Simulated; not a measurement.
# HfS2: a listed cell, distorted in several ways, part 2 of 2

How do energy, forces, pressure and gap of HfS2 change under moves of single atoms, further strains and shifts, swapped elements, distortions that keep the symmetry? Each case is one self-consistent run.

DFT PBE, scalar-relativistic, plane waves, PAW. Earlier steps stand in the parts before.

## Step 6: A distortion that keeps the symmetry

Against the listed cell: strain xx, yy, zz, yz, xz, xy = +1.3, +1.3, +10.3, +0.0, +0.0, +0.0 %; atoms moved by 0.06 Å root mean square, at most 0.07 Å.

Input file input.yaml:

```yaml
crystal:
  lattice:
    - [3.6872709875, 0.0, 0.0]
    - [-1.8436354937, 3.1932703458, 0.0]
    - [0.0, 0.0, 6.6797698494]
  atoms:
    - { symbol: Hf, position: [0.0, 0.0, 0.0] }
    - { symbol: S, position: [0.6666666667, 0.3333333333, 0.7518169771] }
    - { symbol: S, position: [0.3333333333, 0.6666666667, 0.2481830229] }
basis:
  ecutwfc: 420
kpoints:
  mp_grid: { grid: [9, 9, 6] }
hamiltonian:
  xc: pbe
scf:
  occupations: { method: gaussian, width: 0.02 }
output:
  forces: true
  stress: true
  eigenvalues: true
```

The program printed, shortened:

```text
Warning: RAYON_NUM_THREADS=1 ignored (pool sized by the plan → 1); use --threads N
[...]
Pseudopotentials: kind: paw
Pseudopotential: Hf, paw, valence charge 26, recommended cutoff 420 eV (normal), Hf.paw
Pseudopotential: S, paw, valence charge 6, recommended cutoff 420 eV (normal), S.paw
Functional definition: PBE
[...]
Crystal: 3 atoms, lattice volume = 78.651 Å³
Basis set: ecut = 420 eV, 1535 PW (Γ), exchange–correlation on 50×50×90 points (8 copies of the dense FFT grid, shifted against one another)
Bands: 23, of which v1, the nominal top of the filled ones, is band 19 counted from 1 (18 counted from 0)
Symmetry: 12 space group operations
Space group: P-3m1 (ITA 164), of the structure as read, at distance tolerance 4.3e-5 Å
k-points: 62 of 486
[...]
SCF iter   1: F=—  HF=-17529.662759 eV  |F-HF|=—  |Δ(HF+E_count)|=         —  Δρ=1.25e-3  dr2=9.28e-4  ethr=1.77e-3  ⟨swp⟩=6.0  Hψ=5977  notcnv=0
[...]
SCF iter   7: F=-17529.663369 eV  HF=-17529.663369 eV  |F-HF|=7.90e-9  |Δ(HF+E_count)|=   1.77e-7  Δρ=8.56e-6  dr2=9.04e-8  ethr=2.63e-10  ⟨swp⟩=4.5  Hψ=5122  notcnv=0
[...]
SCF converged after 7 iterations
Free energy (F): -17529.663369 eV
[...]
E sigma→0 (E₀):  -17529.663369 eV
Fermi energy:    7.330250 eV
[...]
--- Forces (eV/Å), atoms counted from 1 ---
  atom   1  Hf     0.00000000    -0.00000000     0.00000000
  atom   2  S     -0.00000000     0.00000000     2.28046299
  atom   3  S      0.00000000    -0.00000000    -2.28046299
[...]
--- Stress (GPa, compression-positive) ---
       -7.422420       0.000000       0.000000
        0.000000      -7.422420      -0.000000
        0.000000      -0.000000     -15.113130
  P = ⅓ Tr σ = -9.9860 GPa (-99.860 kbar)
--- Band table (eV; the first three rows and the last of 62) ---
  k-point 0: bands = ["-55.6597", "-24.2034", "-24.1692", "-24.1692", "-5.6676", "-5.6432", "-5.6192", "-5.6161", "-5.6161", "-5.6103", "-5.6103", "-5.4952", "-4.4363", "2.5721", "5.0157", "5.0157", "6.4271", "6.9630", "6.9630", "8.8031", "8.8749", "8.8749", "11.2465"]
[...]
```

Run time: 7 s. Hardware: 1 thread of an Arm CPU, shared host; peak memory 0.38 GiB.

## Step 7: A change within the space group

The change: strain xx, yy, zz, yz, xz, xy = +3.7, +3.7, -2.3, +0.0, +0.0, +0.0 %; atoms moved by 0.15 Å root mean square, at most 0.18 Å.

Input file input.yaml:

```yaml
crystal:
  lattice:
    - [3.7741133748, 0.0, 0.0]
    - [-1.8870566874, 3.2684780593, 0.0]
    - [0.0, 0.0, 5.9159211994]
  atoms:
    - { symbol: Hf, position: [0.0, 0.0, 0.0] }
    - { symbol: S, position: [0.6666666667, 0.3333333333, 0.7942897324] }
    - { symbol: S, position: [0.3333333333, 0.6666666667, 0.2057102676] }
basis:
  ecutwfc: 420
kpoints:
  mp_grid: { grid: [9, 9, 6] }
hamiltonian:
  xc: pbe
scf:
  occupations: { method: gaussian, width: 0.02 }
output:
  forces: true
  stress: true
  eigenvalues: true
```

The program printed, shortened:

```text
Warning: RAYON_NUM_THREADS=1 ignored (pool sized by the plan → 1); use --threads N
[...]
[... 4 set-up lines as earlier in the session ...]
[...]
Crystal: 3 atoms, lattice volume = 72.976 Å³
Basis set: ecut = 420 eV, 1423 PW (Γ), exchange–correlation on 54×54×80 points (8 copies of the dense FFT grid, shifted against one another)
Bands: 23, of which v1, the nominal top of the filled ones, is band 19 counted from 1 (18 counted from 0)
[... 1 set-up line as earlier in the session ...]
Space group: P-3m1 (ITA 164), of the structure as read, at distance tolerance 4.2e-5 Å
k-points: 62 of 486
[...]
SCF iter   1: F=—  HF=-17529.818617 eV  |F-HF|=—  |Δ(HF+E_count)|=         —  Δρ=1.93e-3  dr2=2.20e-3  ethr=1.77e-3  ⟨swp⟩=6.0  Hψ=6369  notcnv=0
[...]
SCF iter   7: F=-17529.817705 eV  HF=-17529.817705 eV  |F-HF|=3.34e-8  |Δ(HF+E_count)|=   8.51e-7  Δρ=7.14e-6  dr2=7.58e-8  ethr=2.63e-10  ⟨swp⟩=3.5  Hψ=6090  notcnv=0
[...]
SCF converged after 7 iterations
Free energy (F): -17529.817705 eV
[...]
E sigma→0 (E₀):  -17529.817705 eV
Fermi energy:    8.692470 eV
[...]
--- Forces (eV/Å), atoms counted from 1 ---
  atom   1  Hf     0.00000000     0.00000000     0.00000000
  atom   2  S     -0.00000000    -0.00000000    -1.82987828
  atom   3  S      0.00000000     0.00000000     1.82987828
[...]
--- Stress (GPa, compression-positive) ---
        4.339559       0.000000       0.000000
        0.000000       4.339559      -0.000000
        0.000000      -0.000000      10.269410
  P = ⅓ Tr σ = 6.3162 GPa (63.162 kbar)
--- Band table (eV; the first three rows and the last of 62) ---
  k-point 0: bands = ["-54.1913", "-22.9253", "-22.8034", "-22.8034", "-5.4728", "-4.3322", "-4.1377", "-4.1254", "-4.1254", "-4.1218", "-4.1218", "-4.0841", "-3.1536", "3.6073", "4.1559", "4.1559", "7.4807", "7.4807", "7.6953", "9.5538", "9.5538", "10.9297", "13.5252"]
[...]
```

Wall time 6.1 s (1 thread of an Arm CPU, shared host); peak memory 0.37 GiB.

## Step 8: A change within the space group

Against the listed cell: strain xx, yy, zz, yz, xz, xy = +3.7, +3.7, -2.3, +0.0, +0.0, +0.0 %; atoms moved by 0.15 Å root mean square, at most 0.18 Å.

Input file input.yaml:

```yaml
crystal:
  lattice:
    - [3.7754236539, 0.0, 0.0]
    - [-1.8877118269, 3.2696127943, 0.0]
    - [0.0, 0.0, 5.9181012019]
  atoms:
    - { symbol: Hf, position: [0.0, 0.0, 0.0] }
    - { symbol: S, position: [0.6666666667, 0.3333333333, 0.7336143676] }
    - { symbol: S, position: [0.3333333333, 0.6666666667, 0.2663856324] }
basis:
  ecutwfc: 420
kpoints:
  mp_grid: { grid: [9, 9, 6] }
hamiltonian:
  xc: pbe
scf:
  occupations: { method: gaussian, width: 0.02 }
output:
  forces: true
  stress: true
  eigenvalues: true
```

The program printed, shortened:

```text
Warning: RAYON_NUM_THREADS=1 ignored (pool sized by the plan → 1); use --threads N
[...]
[... 4 set-up lines as earlier in the session ...]
[...]
Crystal: 3 atoms, lattice volume = 73.054 Å³
Basis set: ecut = 420 eV, 1423 PW (Γ), exchange–correlation on 54×54×80 points (8 copies of the dense FFT grid, shifted against one another)
Bands: 23, of which v1, the nominal top of the filled ones, is band 19 counted from 1 (18 counted from 0)
[... 2 set-up lines as earlier in the session ...]
k-points: 62 of 486
[...]
SCF iter   1: F=—  HF=-17529.735659 eV  |F-HF|=—  |Δ(HF+E_count)|=         —  Δρ=1.36e-3  dr2=1.29e-3  ethr=1.77e-3  ⟨swp⟩=5.8  Hψ=5736  notcnv=0
[...]
SCF iter   7: F=-17529.736006 eV  HF=-17529.736006 eV  |F-HF|=1.30e-8  |Δ(HF+E_count)|=   2.82e-7  Δρ=2.37e-6  dr2=5.86e-9  ethr=2.63e-10  ⟨swp⟩=5.1  Hψ=4909  notcnv=0
[...]
SCF converged after 7 iterations
Free energy (F): -17529.736006 eV
[...]
E sigma→0 (E₀):  -17529.736006 eV
Fermi energy:    8.565108 eV
[...]
--- Forces (eV/Å), atoms counted from 1 ---
  atom   1  Hf     0.00000000     0.00000000     0.00000000
  atom   2  S      0.00000000    -0.00000000     1.91675262
  atom   3  S     -0.00000000     0.00000000    -1.91675262
[...]
--- Stress (GPa, compression-positive) ---
      -10.293451       0.000000      -0.000000
        0.000000     -10.293451       0.000000
       -0.000000       0.000000     -10.561069
  P = ⅓ Tr σ = -10.3827 GPa (-103.827 kbar)
--- Band table (eV; the first three rows and the last of 62) ---
  k-point 0: bands = ["-54.6528", "-23.2176", "-23.1587", "-23.1587", "-4.6535", "-4.6399", "-4.6134", "-4.6134", "-4.6069", "-4.6069", "-4.6064", "-4.5666", "-3.1413", "3.5306", "5.7281", "5.7281", "7.8790", "7.8790", "8.1540", "9.8634", "9.8634", "10.1442", "12.3724"]
[...]
```

Run time: 6.2 s. Hardware: 1 thread of an Arm CPU, shared host; peak memory 0.38 GiB.

## Step 9: A change within the space group

The change: strain xx, yy, zz, yz, xz, xy = -0.8, -0.8, -3.8, +0.0, +0.0, +0.0 %; atoms moved by 0.10 Å root mean square, at most 0.12 Å.

Input file input.yaml:

```yaml
crystal:
  lattice:
    - [3.6114567826, 0.0, 0.0]
    - [-1.8057283913, 3.1276133184, 0.0]
    - [0.0, 0.0, 5.8269649868]
  atoms:
    - { symbol: Hf, position: [0.0, 0.0, 0.0] }
    - { symbol: S, position: [0.6666666667, 0.3333333333, 0.7841771716] }
    - { symbol: S, position: [0.3333333333, 0.6666666667, 0.2158228284] }
basis:
  ecutwfc: 420
kpoints:
  mp_grid: { grid: [9, 9, 6] }
hamiltonian:
  xc: pbe
scf:
  occupations: { method: gaussian, width: 0.02 }
output:
  forces: true
  stress: true
  eigenvalues: true
```

The program printed, shortened:

```text
Warning: RAYON_NUM_THREADS=1 ignored (pool sized by the plan → 1); use --threads N
[...]
[... 4 set-up lines as earlier in the session ...]
[...]
Crystal: 3 atoms, lattice volume = 65.817 Å³
Basis set: ecut = 420 eV, 1279 PW (Γ), exchange–correlation on 50×50×80 points (8 copies of the dense FFT grid, shifted against one another)
Bands: 23, of which v1, the nominal top of the filled ones, is band 19 counted from 1 (18 counted from 0)
[... 1 set-up line as earlier in the session ...]
Space group: P-3m1 (ITA 164), of the structure as read, at distance tolerance 4.0e-5 Å
k-points: 62 of 486
[...]
SCF iter   1: F=—  HF=-17529.640710 eV  |F-HF|=—  |Δ(HF+E_count)|=         —  Δρ=1.85e-3  dr2=1.28e-3  ethr=1.77e-3  ⟨swp⟩=6.0  Hψ=6484  notcnv=0
[...]
SCF iter   7: F=-17529.638908 eV  HF=-17529.638908 eV  |F-HF|=6.85e-8  |Δ(HF+E_count)|=   6.20e-8  Δρ=7.91e-6  dr2=5.92e-8  ethr=2.63e-10  ⟨swp⟩=3.3  Hψ=6409  notcnv=0
[...]
SCF converged after 7 iterations
Free energy (F): -17529.638908 eV
[...]
E sigma→0 (E₀):  -17529.638908 eV
Fermi energy:    9.976462 eV
[...]
--- Forces (eV/Å), atoms counted from 1 ---
  atom   1  Hf     0.00000000     0.00000000     0.00000000
  atom   2  S      0.00000000     0.00000000    -2.67125349
  atom   3  S      0.00000000    -0.00000000     2.67125349
[...]
--- Stress (GPa, compression-positive) ---
       15.031191       0.000000       0.000000
        0.000000      15.031191       0.000000
        0.000000       0.000000      17.265228
  P = ⅓ Tr σ = 15.7759 GPa (157.759 kbar)
--- Band table (eV; the first three rows and the last of 62) ---
  k-point 0: bands = ["-52.4476", "-21.2445", "-21.1125", "-21.1125", "-4.4431", "-2.7813", "-2.3753", "-2.3708", "-2.3708", "-2.3528", "-2.3528", "-2.3275", "-1.7583", "4.4347", "5.5196", "5.5196", "9.0394", "9.0394", "9.0873", "11.0151", "11.0151", "12.4481", "15.1505"]
[...]
```

It took 5.8 s on 1 thread of an Arm CPU, shared host; peak memory 0.36 GiB.

## Step 10: Results

This closing draws on all 2 parts.

| step | case | energy (meV/atom) | pressure (GPa) | largest force (eV/Å) | gap on the mesh (eV) |
| --- | --- | --- | --- | --- | --- |
|  | listed cell, run earlier | 0 | 1.9 | 0.22 | 1.21 |
| 3 | substitution of an element, cell strained: Hf → Zr | n/a | -6.6 | 0.97 | 1.11 |
| 4 | a change within the space group | +415.5 | 24.2 | 4.27 | 1.69 |
| 5 | one atom moved | +50.6 | 3.1 | 1.66 | 1.08 |
| 6 | a distortion that keeps the symmetry | +174.9 | -10.0 | 2.28 | 0.74 |
| 7 | a change within the space group | +123.4 | 6.3 | 1.83 | 1.66 |
| 8 | a change within the space group | +150.7 | -10.4 | 1.92 | 0.82 |
| 9 | a change within the space group | +183.0 | 15.8 | 2.67 | 1.46 |

Energies are counted from the listed cell, with the smearing taken to zero. Other atoms or functionals have another zero of energy (n/a). 

The listed cell carries 1.9 GPa and forces up to 0.22 eV/Å at this level, so it is not this functional's equilibrium. The comparable points lie above the listed cell. The costliest is step 4, at 415 meV/atom. Among the distorted cells of the listed formula and level the largest force, 4.27 eV/Å, comes in step 4, shared by 2 atoms. Among the distorted cells of the listed formula and level the gap runs from 0.74 eV to 1.69 eV. These runs have no spin-orbit coupling; with Hf it would split and shift bands.

The gaps are Kohn-Sham values of a semilocal functional, not quasiparticle or optical gaps. Such gaps usually fall short of the measured ones.
